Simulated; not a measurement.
Geometry optimisation: input, command and trajectory.

```yaml
crystal:
  lattice:
    - [6.0658832648, -6.0658832648, 0.0]
    - [-6.0658832648, -6.0658832648, 0.0]
    - [0.0, 0.0, -9.6491989662]
  atoms:
    - { symbol: Ge, position: [0.0062122197, 0.4967082017, 0.0009406062] }
    - { symbol: Ge, position: [0.4974989111, 0.4950171032, 0.5013625743] }
    - { symbol: Ge, position: [0.5008578248, 0.9978717167, 0.0001447245] }
    - { symbol: Ge, position: [0.0026967755, 0.0013172669, 0.5045570045] }
    - { symbol: Ge, position: [0.2477480389, 0.2498665031, 0.2538296272] }
    - { symbol: Ge, position: [0.7512829547, 0.2495997347, 0.7515496232] }
    - { symbol: Ge, position: [0.7492485085, 0.7475526172, 0.2488314223] }
    - { symbol: Ge, position: [0.2506255423, 0.7532547206, 0.7514409374] }
    - { symbol: Se, position: [0.2396408826, 0.0103383696, 0.3704109102] }
    - { symbol: Se, position: [0.7424281692, 0.0054436115, 0.8712903022] }
    - { symbol: Se, position: [0.7428103394, 0.5038092919, 0.3778330476] }
    - { symbol: Se, position: [0.2426700566, 0.5097531857, 0.8770462782] }
    - { symbol: Se, position: [0.4907153455, 0.2469421912, 0.1216630415] }
    - { symbol: Se, position: [0.490981935, 0.7410950884, 0.6243845943] }
    - { symbol: Se, position: [0.9930031957, 0.7408382206, 0.1273762231] }
    - { symbol: Se, position: [0.7610966792, 0.4938354505, 0.8766295511] }
    - { symbol: Se, position: [0.257699135, 0.4922726574, 0.3770865344] }
    - { symbol: Se, position: [0.2576018584, 0.9904261905, 0.8733772032] }
    - { symbol: Se, position: [0.7571283501, 0.9936369875, 0.37367995] }
    - { symbol: Se, position: [0.0058265055, 0.2604063935, 0.1270513019] }
    - { symbol: Se, position: [0.5095288123, 0.2606663141, 0.6270674107] }
    - { symbol: Se, position: [0.5117916381, 0.7593850298, 0.1251438331] }
    - { symbol: Se, position: [0.0041534043, 0.7556605122, 0.6241679442] }
  symmetry: { detect: false }
basis:
  ecutwfc: 420
kpoints:
  mp_grid: { grid: [2, 2, 2], shift: [0.5, 0.5, 0.5] }
hamiltonian:
  xc: pbe
scf:
  occupations: { method: gaussian, width: 0.1 }
  lower_state_search: "off"
output:
  forces: true
  stress: true
  eigenvalues: true
relax:
  adjacent_minimum: "off"
  f_tol: 0.04
  max_steps: 50
  cell: { stress_tol: 0.3 }
```

```bash
dft run input.yaml --threads 4 --pin off --max-ram 9216MiB --backend cpu --events-out ev --progress --plain --runs-dir out
```

The calculation used DFT PBE, scalar-relativistic, plane waves, PAW.

Of 9 frames 9 are shown, positions in Å and forces in eV/Å; the SCF threshold varies from step to step. Steps run on the plane waves of an earlier cell, with a Pulay correction in the pressure. The basis is chosen afresh for the last frame, the zero of the energies, and can be on the way; energy and pressure step there, also at an unchanged geometry.

```xyz
23
Lattice="6.0659 -6.0659 0.0000 -6.0659 -6.0659 0.0000 0.0000 0.0000 -9.6492" Properties=species:S:1:pos:R:3:forces:R:3 pbc="T T T" step=1 free_energy_over_end_meV_per_atom=33.71 pressure_GPa=-0.09
Ge   -2.9753   -3.0507   -0.0091   -0.6320    0.0140   -0.1020
Ge    0.0151   -6.0205   -4.8377   -0.1820   -0.5520    0.0420
Ge   -3.0148   -9.0911   -0.0014   -0.2740   -0.5300    0.0880
Ge    0.0084   -0.0243   -4.8686   -0.8670    0.1640   -0.3640
Ge   -0.0129   -3.0185   -2.4493   -0.0670   -0.3930    0.4940
Ge    3.0432   -6.0712   -7.2519    0.4060   -0.3620    0.4700
Ge    0.0103   -9.0794   -2.4010    0.1730   -0.4910   -0.5050
Ge   -3.0489   -6.0894   -7.2508    0.1590    0.5650    0.4150
Se    1.3909   -1.5163   -3.5742    0.4900    0.1340   -0.2050
Se    4.4705   -4.5365   -8.4073   -0.1700    0.1880   -0.2060
Se    1.4498   -7.5618   -3.6458   -0.2930   -0.0130    0.0970
Se   -1.6201   -4.5641   -8.4628    0.2720   -0.2150    0.1850
Se    1.4787   -4.4745   -1.1740    0.0330    0.4330   -0.0440
Se   -1.5172   -7.4736   -6.0248    0.0420    0.0560    0.0330
Se    1.5296  -10.5173   -1.2291    0.0930    0.1030    0.0910
Se    1.6212   -7.6123   -8.4588    0.1450   -0.0320    0.0060
Se   -1.4229   -4.5492   -3.6386   -0.1160    0.0920    0.0210
Se   -4.4452   -7.5704   -8.4274   -0.2150   -0.2630   -0.2680
Se   -1.4346  -10.6199   -3.6057    0.4630    0.0830    0.0620
Se   -1.5443   -1.6149   -1.2259    0.1950    0.1410   -0.1280
Se    1.5096   -4.6719   -6.0507    0.1380    0.4600   -0.2030
Se   -1.5019   -7.7108   -1.2075   -0.0930    0.6920    0.0920
Se   -4.5586   -4.6089   -6.0227    0.2990   -0.2750   -0.0720
23
Lattice="6.0015 -6.0512 -0.0330 -6.0085 -6.0583 0.0255 0.0465 -0.0060 -9.6082" Properties=species:S:1:pos:R:3:forces:R:3 pbc="T T T" step=2 free_energy_over_end_meV_per_atom=17.73 pressure_GPa=-0.18
Ge   -2.9652   -3.0443    0.0112   -0.1700    0.0460    0.0080
Ge    0.0289   -6.0246   -4.8359   -0.0870   -0.1270    0.0330
Ge   -2.9859   -9.0823    0.0016   -0.1560   -0.0310    0.1490
Ge   -0.1158   -0.0683   -4.9645   -0.2530    0.0240   -0.1560
Ge   -0.0030   -3.0047   -2.4375   -0.0020   -0.0330    0.0690
Ge    3.1500   -6.1158   -7.0961    0.2400    0.0760    0.2750
Ge   -0.0040   -9.0829   -2.4102    0.0850   -0.0400   -0.1670
Ge   -2.9705   -6.0566   -7.1947    0.0260    0.1130    0.0610
Se    1.3863   -1.4969   -3.6519   -0.1250    0.0400   -0.2080
Se    4.4518   -4.5386   -8.3786    0.1760    0.0790   -0.1100
Se    1.4165   -7.5575   -3.6177    0.0990    0.0240    0.0410
Se   -1.5140   -4.5611   -8.4017    0.0670   -0.0890    0.0980
Se    1.4746   -4.4331   -1.1927    0.0430    0.0070   -0.0370
Se   -1.4762   -7.4911   -5.9975    0.0510    0.0510    0.0040
Se    1.5099  -10.5092   -1.2282    0.0310    0.0460    0.0720
Se    1.6967   -7.5897   -8.3665    0.0870   -0.0380    0.1050
Se   -1.4117   -4.5343   -3.6356   -0.0950    0.0470    0.0110
Se   -4.3735   -7.5636   -8.4004   -0.0690   -0.0520   -0.1060
Se   -1.3968  -10.6078   -3.6174   -0.1440    0.0320    0.0050
Se   -1.5167   -1.5949   -1.2110    0.0710    0.0370   -0.0560
Se    1.5528   -4.6335   -6.0340    0.0760   -0.0900   -0.0800
Se   -1.4912   -7.6218   -1.1999   -0.0110   -0.0900    0.0190
Se   -4.5001   -4.6624   -5.9710    0.0580   -0.0320   -0.0310
23
Lattice="5.9379 -6.0270 -0.0764 -5.9469 -6.0359 0.0700 0.1165 -0.0051 -9.5561" Properties=species:S:1:pos:R:3:forces:R:3 pbc="T T T" step=3 free_energy_over_end_meV_per_atom=7.71 pressure_GPa=-0.16
Ge   -2.9310   -3.0164    0.0591    0.0590    0.0780    0.0550
Ge    0.0657   -6.0145   -4.7962    0.0050    0.0630    0.0110
Ge   -2.9659   -9.0696    0.0539    0.0180    0.1270    0.0960
Ge   -0.2288   -0.0526   -5.0476   -0.0060    0.0170    0.0070
Ge    0.0006   -2.9919   -2.4333   -0.0420    0.1290   -0.1130
Ge    3.3190   -6.0884   -6.9671    0.1390    0.1930    0.0520
Ge    0.0122   -9.0666   -2.4410    0.0350    0.0850    0.0780
Ge   -2.8986   -6.0154   -7.1263    0.0060   -0.0960   -0.0990
Se    1.3166   -1.4716   -3.7492   -0.3080   -0.0060   -0.1680
Se    4.5497   -4.5045   -8.3535    0.0720   -0.0010    0.0100
Se    1.4634   -7.5329   -3.5864    0.0550    0.0160    0.0540
Se   -1.4008   -4.5475   -8.3064   -0.0330   -0.0340    0.0370
Se    1.4674   -4.4247   -1.2113    0.0070   -0.1840   -0.0490
Se   -1.4175   -7.4771   -5.9554   -0.0010   -0.0180   -0.0170
Se    1.5090  -10.4702   -1.2177    0.0010   -0.0780    0.0340
Se    1.8190   -7.5342   -8.2372    0.1570   -0.0120    0.1410
Se   -1.4113   -4.5212   -3.6220    0.0060   -0.0470   -0.0350
Se   -4.3025   -7.5377   -8.3435    0.0580    0.0230   -0.0440
Se   -1.4320  -10.5443   -3.6271   -0.1890    0.0010   -0.0600
Se   -1.4838   -1.5705   -1.1931    0.0090   -0.0140    0.0070
Se    1.6269   -4.6346   -5.9945    0.0650   -0.1210   -0.0050
Se   -1.4713   -7.6175   -1.1798    0.0080   -0.1660   -0.0300
Se   -4.4482   -4.6551   -5.9246   -0.1200    0.0480    0.0380
23
Lattice="5.8582 -6.0371 -0.1013 -5.8643 -6.0432 0.1035 0.1629 0.0018 -9.5264" Properties=species:S:1:pos:R:3:forces:R:3 pbc="T T T" step=4 free_energy_over_end_meV_per_atom=3.61 pressure_GPa=0.08
Ge   -2.8651   -3.0128    0.1138    0.1480    0.0470    0.0830
Ge    0.1089   -6.0319   -4.7753    0.0260    0.0660    0.0340
Ge   -2.9305   -9.0988    0.0779    0.0560    0.0940    0.0000
Ge   -0.3461   -0.0069   -5.1031    0.4730    0.0780    0.4310
Ge   -0.0185   -3.0022   -2.4558   -0.0660    0.0890   -0.1200
Ge    3.4684   -6.0408   -6.8721   -0.3530    0.1410   -0.4380
Ge    0.0330   -9.1019   -2.4244   -0.0200    0.0760    0.1080
Ge   -2.8445   -6.0205   -7.0866    0.0120   -0.1280   -0.1090
Se    1.1897   -1.4665   -3.8651   -0.1850   -0.0050   -0.1260
Se    4.6147   -4.4641   -8.3458    0.0350   -0.0270    0.0890
Se    1.4844   -7.5429   -3.5341    0.1040   -0.0020    0.0280
Se   -1.3132   -4.5704   -8.2326    0.0150   -0.0140    0.0000
Se    1.4490   -4.4588   -1.2524   -0.0060   -0.0430   -0.0370
Se   -1.3660   -7.4958   -5.9324   -0.0190   -0.0030   -0.0200
Se    1.5136  -10.5070   -1.1762   -0.0190    0.0210    0.0000
Se    1.9599   -7.5177   -8.0970    0.0790    0.0030    0.1320
Se   -1.4064   -4.5538   -3.6336   -0.0400   -0.0730   -0.0380
Se   -4.2224   -7.5440   -8.3308   -0.0290    0.0390    0.0060
Se   -1.4823  -10.5141   -3.6195   -0.0900   -0.0050   -0.0880
Se   -1.4483   -1.5651   -1.1766   -0.0180   -0.0860    0.0230
Se    1.6979   -4.6482   -5.9519   -0.0060   -0.1000    0.0290
Se   -1.4474   -7.6507   -1.1686    0.0140   -0.1710   -0.0230
Se   -4.4170   -4.6591   -5.9041   -0.1110    0.0040    0.0360
23
Lattice="5.8699 -6.0445 -0.0798 -5.8786 -6.0533 0.0806 0.1276 0.0006 -9.5538" Properties=species:S:1:pos:R:3:forces:R:3 pbc="T T T" step=5 free_energy_over_end_meV_per_atom=1.18 pressure_GPa=0.00
Ge   -2.8509   -3.0286    0.1318    0.1150    0.0150    0.0160
Ge    0.0897   -6.0539   -4.7850    0.0230    0.0010    0.0110
Ge   -2.9546   -9.1069    0.0539    0.0360    0.0070   -0.0720
Ge   -0.3268    0.0306   -5.0635   -0.0930   -0.0040   -0.0560
Ge   -0.0500   -3.0218   -2.4944   -0.0600    0.0030    0.0120
Ge    3.4192   -6.0075   -6.9360    0.1320   -0.0420    0.0560
Ge    0.0379   -9.1119   -2.4132   -0.0540    0.0290    0.0670
Ge   -2.8765   -6.0497   -7.1258   -0.0060   -0.0450   -0.0260
Se    1.1626   -1.4965   -3.8966   -0.0380    0.0100   -0.0570
Se    4.5929   -4.4420   -8.3727   -0.0700   -0.0050    0.0170
Se    1.4852   -7.5484   -3.5302    0.0090    0.0140   -0.0080
Se   -1.3343   -4.5958   -8.2514   -0.0310    0.0020   -0.0460
Se    1.4399   -4.4609   -1.2768    0.0180    0.0180   -0.0070
Se   -1.3907   -7.5096   -5.9583   -0.0070   -0.0530   -0.0030
Se    1.5212  -10.5098   -1.1510   -0.0330   -0.0080   -0.0100
Se    1.9418   -7.5513   -8.0878    0.0120    0.0130    0.0510
Se   -1.4415   -4.5833   -3.6614    0.0120   -0.0310    0.0150
Se   -4.2736   -7.5486   -8.3793   -0.0060    0.0330    0.0250
Se   -1.5060  -10.4989   -3.6210    0.0900    0.0000   -0.0120
Se   -1.4547   -1.5899   -1.1834   -0.0070   -0.0120    0.0090
Se    1.6594   -4.6582   -5.9684   -0.0520    0.0320    0.0390
Se   -1.4601   -7.6756   -1.1816    0.0100   -0.0050   -0.0070
Se   -4.4353   -4.6607   -5.9338   -0.0010    0.0270   -0.0140
23
Lattice="5.8907 -6.1334 -0.0804 -5.9003 -6.1429 0.0734 0.1224 -0.0055 -9.4699" Properties=species:S:1:pos:R:3:forces:R:3 pbc="T T T" step=6 free_energy_over_end_meV_per_atom=0.24 pressure_GPa=-0.03
Ge   -2.7998   -3.0663    0.1795   -0.0500   -0.0350    0.0120
Ge    0.0767   -6.1639   -4.7245    0.0490    0.0120    0.0230
Ge   -3.0019   -9.2255    0.0143    0.0120    0.0210   -0.0280
Ge   -0.3430    0.0727   -5.0510   -0.0340   -0.0310   -0.0410
Ge   -0.1158   -3.0638   -2.5268    0.0510   -0.0360   -0.0130
Ge    3.4418   -6.0736   -6.8445    0.0410   -0.0050    0.0600
Ge    0.0710   -9.2227   -2.3601    0.0010    0.0310    0.0160
Ge   -2.8777   -6.1698   -7.0899   -0.0390    0.0190   -0.0170
Se    1.0788   -1.5979   -4.0204   -0.0620    0.0270    0.0680
Se    4.5473   -4.4798   -8.2989   -0.0360   -0.0390   -0.0250
Se    1.4970   -7.6280   -3.4640   -0.0160   -0.0240    0.0030
Se   -1.3194   -4.7272   -8.2162    0.0370   -0.0080   -0.0150
Se    1.4234   -4.4768   -1.3332    0.0260    0.0360    0.0110
Se   -1.3984   -7.6277   -5.9056   -0.0010   -0.0180   -0.0040
Se    1.5470  -10.6137   -1.0855   -0.0290    0.0230   -0.0100
Se    2.0190   -7.7412   -7.8749    0.0620    0.0240   -0.0560
Se   -1.4783   -4.7126   -3.6066   -0.0390   -0.0070    0.0180
Se   -4.3008   -7.6446   -8.3347    0.0050   -0.0180   -0.0140
Se   -1.4537  -10.6032   -3.6041    0.0270   -0.0600    0.0200
Se   -1.4603   -1.6165   -1.1742    0.0050    0.0420    0.0010
Se    1.6623   -4.7505   -5.8616   -0.0290    0.0150   -0.0200
Se   -1.4679   -7.8035   -1.1748   -0.0040    0.0250    0.0050
Se   -4.4532   -4.7507   -5.9463    0.0240    0.0060    0.0060
23
Lattice="5.9009 -6.1271 -0.0673 -5.8917 -6.1179 0.0769 0.1147 0.0077 -9.4743" Properties=species:S:1:pos:R:3:forces:R:3 pbc="T T T" step=7 free_energy_over_end_meV_per_atom=-0.03 pressure_GPa=0.00
Ge   -2.8011   -3.0648    0.1778   -0.0030    0.0340    0.0070
Ge    0.0850   -6.1435   -4.7253   -0.0050    0.0030   -0.0050
Ge   -2.9664   -9.1807    0.0172   -0.0180    0.0080    0.0040
Ge   -0.3525    0.0669   -5.0517    0.0190    0.0440    0.0210
Ge   -0.1016   -3.0652   -2.5107   -0.0100    0.0230    0.0060
Ge    3.4485   -6.0324   -6.8266   -0.0250   -0.0410   -0.0430
Ge    0.0698   -9.1852   -2.3534   -0.0020    0.0070    0.0110
Ge   -2.8837   -6.1390   -7.0834    0.0040   -0.0050   -0.0070
Se    1.0769   -1.5687   -3.9795   -0.0060   -0.0100   -0.0240
Se    4.5540   -4.4737   -8.3194    0.0200   -0.0100    0.0230
Se    1.5065   -7.6223   -3.4833    0.0050   -0.0080   -0.0040
Se   -1.3230   -4.7085   -8.2264    0.0030   -0.0140    0.0110
Se    1.4598   -4.4617   -1.3339    0.0050   -0.0090    0.0010
Se   -1.4000   -7.6034   -5.9062    0.0040    0.0110    0.0070
Se    1.5343  -10.5801   -1.0716   -0.0080   -0.0080   -0.0110
Se    2.0374   -7.6933   -7.8880   -0.0050    0.0050    0.0120
Se   -1.4724   -4.7126   -3.5778    0.0030   -0.0110   -0.0150
Se   -4.2983   -7.6143   -8.3369    0.0060   -0.0010    0.0130
Se   -1.4476  -10.6160   -3.5502    0.0100    0.0100   -0.0210
Se   -1.4499   -1.6149   -1.1639   -0.0030   -0.0070   -0.0090
Se    1.6390   -4.7149   -5.8881    0.0090   -0.0140    0.0200
Se   -1.4477   -7.7451   -1.1685    0.0030   -0.0030   -0.0010
Se   -4.4491   -4.7200   -5.9287   -0.0050   -0.0030    0.0030
23
Lattice="5.8932 -6.1307 -0.0747 -5.8944 -6.1319 0.0707 0.1157 -0.0032 -9.4713" Properties=species:S:1:pos:R:3:forces:R:3 pbc="T T T" step=8 free_energy_over_end_meV_per_atom=-0.10 pressure_GPa=0.00
Ge   -2.8051   -3.0671    0.1736    0.0020   -0.0090   -0.0040
Ge    0.0845   -6.1589   -4.7259    0.0070    0.0030    0.0000
Ge   -2.9782   -9.1981    0.0146    0.0060   -0.0050   -0.0030
Ge   -0.3502    0.0755   -5.0532   -0.0010   -0.0040    0.0060
Ge   -0.1099   -3.0697   -2.5187    0.0010   -0.0010   -0.0010
Ge    3.4429   -6.0608   -6.8383    0.0040    0.0110    0.0080
Ge    0.0608   -9.1985   -2.3571    0.0050    0.0000   -0.0040
Ge   -2.8836   -6.1583   -7.0897    0.0020    0.0050    0.0040
Se    1.0655   -1.5842   -4.0015    0.0060    0.0010    0.0040
Se    4.5497   -4.4920   -8.3177   -0.0120    0.0050   -0.0030
Se    1.5030   -7.6394   -3.4827   -0.0060    0.0030   -0.0030
Se   -1.3247   -4.7282   -8.2340   -0.0020    0.0030    0.0020
Se    1.4525   -4.4628   -1.3353    0.0000    0.0010   -0.0020
Se   -1.3985   -7.6174   -5.9089   -0.0030   -0.0040   -0.0010
Se    1.5263  -10.5951   -1.0806    0.0010    0.0030    0.0030
Se    2.0242   -7.7147   -7.8942    0.0020   -0.0010    0.0030
Se   -1.4740   -4.7263   -3.5848   -0.0030   -0.0020    0.0020
Se   -4.3023   -7.6417   -8.3286   -0.0020   -0.0020   -0.0010
Se   -1.4536  -10.6166   -3.5744   -0.0060   -0.0070   -0.0030
Se   -1.4571   -1.6185   -1.1737   -0.0010    0.0030    0.0020
Se    1.6488   -4.7366   -5.8787   -0.0020    0.0000   -0.0040
Se   -1.4586   -7.7623   -1.1711    0.0010    0.0030   -0.0030
Se   -4.4440   -4.7346   -5.9331    0.0020   -0.0050   -0.0050
23
Lattice="5.8932 -6.1307 -0.0747 -5.8944 -6.1319 0.0707 0.1157 -0.0032 -9.4713" Properties=species:S:1:pos:R:3:forces:R:3 pbc="T T T" step=9 free_energy_over_end_meV_per_atom=0.00 pressure_GPa=0.00
Ge   -2.8051   -3.0671    0.1736    0.0020   -0.0090   -0.0040
Ge    0.0845   -6.1589   -4.7259    0.0070    0.0030    0.0000
Ge   -2.9782   -9.1981    0.0146    0.0060   -0.0050   -0.0030
Ge   -0.3502    0.0755   -5.0532   -0.0010   -0.0040    0.0060
Ge   -0.1099   -3.0697   -2.5187    0.0010   -0.0010   -0.0010
Ge    3.4429   -6.0608   -6.8383    0.0040    0.0110    0.0080
Ge    0.0608   -9.1985   -2.3571    0.0050    0.0000   -0.0040
Ge   -2.8836   -6.1583   -7.0897    0.0020    0.0050    0.0040
Se    1.0655   -1.5842   -4.0015    0.0060    0.0010    0.0040
Se    4.5497   -4.4920   -8.3177   -0.0120    0.0050   -0.0030
Se    1.5030   -7.6394   -3.4827   -0.0060    0.0030   -0.0030
Se   -1.3247   -4.7282   -8.2340   -0.0020    0.0030    0.0020
Se    1.4525   -4.4628   -1.3353    0.0000    0.0000   -0.0020
Se   -1.3985   -7.6174   -5.9089   -0.0030   -0.0050   -0.0010
Se    1.5263  -10.5951   -1.0806    0.0010    0.0030    0.0030
Se    2.0242   -7.7147   -7.8942    0.0020   -0.0010    0.0030
Se   -1.4740   -4.7263   -3.5848   -0.0030   -0.0020    0.0020
Se   -4.3023   -7.6417   -8.3286   -0.0020   -0.0020   -0.0010
Se   -1.4536  -10.6166   -3.5744   -0.0060   -0.0070   -0.0030
Se   -1.4571   -1.6185   -1.1737   -0.0010    0.0030    0.0020
Se    1.6488   -4.7366   -5.8787   -0.0020    0.0000   -0.0040
Se   -1.4586   -7.7623   -1.1711    0.0010    0.0030   -0.0030
Se   -4.4440   -4.7346   -5.9331    0.0020   -0.0050   -0.0050
```

The run took 5.4 min on 4 threads of Arm Neoverse V1, with other jobs on the host, peak memory 2.8 GiB.

The k mesh is coarse.